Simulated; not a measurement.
## Li₆ZnO₄: Coordination and 6Li quadrupole coupling

Cell: a Materials Project structure (computed, not necessarily an observed phase), atoms as given.

```cif
data_Li6ZnO4
_symmetry_space_group_name_H-M 'P4_2/nmc:1'
_symmetry_Int_Tables_number 137
_cell_length_a 6.4790
_cell_length_b 6.4790
_cell_length_c 4.6069
_cell_angle_alpha 90.000
_cell_angle_beta 90.000
_cell_angle_gamma 90.000
loop_
_atom_site_label
_atom_site_type_symbol
_atom_site_symmetry_multiplicity
_atom_site_Wyckoff_symbol
_atom_site_fract_x
_atom_site_fract_y
_atom_site_fract_z
Li1 Li 4 d 0.0000 0.5000 0.4566
Li3 Li 8 f 0.2813 0.7187 0.5000
Zn Zn 2 b 0.5000 0.5000 0.0000
O O 8 g 0.7362 0.0000 0.2825
```

One atom of each set is listed.

Computed with an electronic-structure code: DFT, PBE, plane waves and PAW, scalar-relativistic, 420 eV cutoff, Γ-centred 3×3×5 k-points, Fermi–Dirac smearing 0.02 eV.

Q(6Li) = -0.8080 mb.

Question: Order the Li environments from the weakest to the strongest quadrupole coupling.
A. Li1: 4 O at 1.89–1.95 Å
B. Li3: 4 O at 1.95–2.08 Å; also 2 Li at 2.32 Å

Answer: A (0.001 MHz, η = 0.47), B (0.003 MHz, η = 0.71).

With these PAW files V_zz is typically within 2 to 3 % of all-electron values, but misses above 10 % occur on Li.

Run time: the run behind this (22 atoms in its input) took 7.7 s on one thread of Intel Xeon 6975P-C (Granite Rapids). Launch command: `dft run input.yaml --threads 1 --pin off --max-ram 2560MiB --backend cpu --events-out ev --progress --plain --runs-dir out`. The host was shared, so the time is rough. The program was a development build.
